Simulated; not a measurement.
## AlGaAs$_{2}$: opening a crack plane

AlGaAs$_{2}$, R3m, a = 4.009 Å, c = 19.633 Å. The structure is a Materials Project entry; whether it is the stable form wasn't checked. The program: PBEsol, PAW, 420 eV, Γ-centred 8×8×2 mesh on 12 atoms, Gaussian smearing 0.05 eV; no spin polarisation. One cut on (00-1) per cell of 12 atoms is opened rigidly by x, between planes of Ga and As that stand 2.45 Å apart; y is the energy per area (13.916 Å², 1 eV/Å² = 16.02 J/m²).

```tsv
x (Å)	y (J/m²)
0.00	0.000
0.25	0.185
0.50	0.556
0.75	?
1.00	1.349
1.50	1.949
2.00	2.333
3.00	2.648
4.50	2.718
6.00	2.733
```

Fit the universal binding curve y = W[1 − (1 + x/l) e^(−x/l)] to the other rows, give the peak stress, and predict the missing value.

Least squares gives W = 2.74 J/m² and l = 0.600 Å. The stress dy/dx peaks at x = l with W/(e l) = 16.8 GPa, for rigid faces. At x = 0.75: x/l = 1.250, y = 0.974 J/m². The run gave 0.966 J/m², so the fit is 0.008 J/m² too high, within the rms miss on the fitted rows (0.011 J/m²).

Cost: 12 runs of about 5 core-minutes in all, on Intel Xeon 6975P-C (Granite Rapids) (shared hosts).